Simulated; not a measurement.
## Pb: the effect of functional

Pb:

```xyz
2
Lattice="2.9975 -1.7267 0.0000 2.9975 1.7267 0.0000 -2.0869 0.0000 6.0128" Properties=species:S:1:pos:R:3 pbc="T T T"
Pb    3.9309    0.0000    4.3671
Pb   -0.0227    0.0000    1.6458
```

This isn't the form of Pb at room conditions, which is fcc.

The cell isn't the ideal one: volume scaled by 0.96.

Alike in all runs:

| Item | Value |
| --- | --- |
| Program | unnamed code |
| Task | single point |
| Potentials or basis | all-electron LAPW, scalar-relativistic |
| Cutoff | 181 eV (chosen from the basis error) |
| Basis error allowed | 0.001 eV/atom |
| k mesh | 9 × 9 × 5 |
| Occupations | fermi-dirac, width 0.05 eV |
| Spin | no spin polarisation |

Q: One run gave: pressure -0.1 GPa; largest force 0.07 eV/Å. Which functional did it use?
A. PBEsol
B. LDA
C. r2SCAN

A: A.

| functional | pressure (GPa) | largest force (eV/Å) |
| --- | --- | --- |
| LDA | -1.6 | 0.11 |
| PBEsol | -0.1 | 0.07 |
| r2SCAN | 1.5 | 0.08 |

Wall-clock times with 2 atoms in the input: PBEsol single point, 24 s; LDA single point, 24 s; r2SCAN single point, 30 s. They ran on one thread of Intel Xeon Platinum 8488C (Sapphire Rapids). This isn't a like-for-like benchmark. The hosts were shared, and the program was a development build.
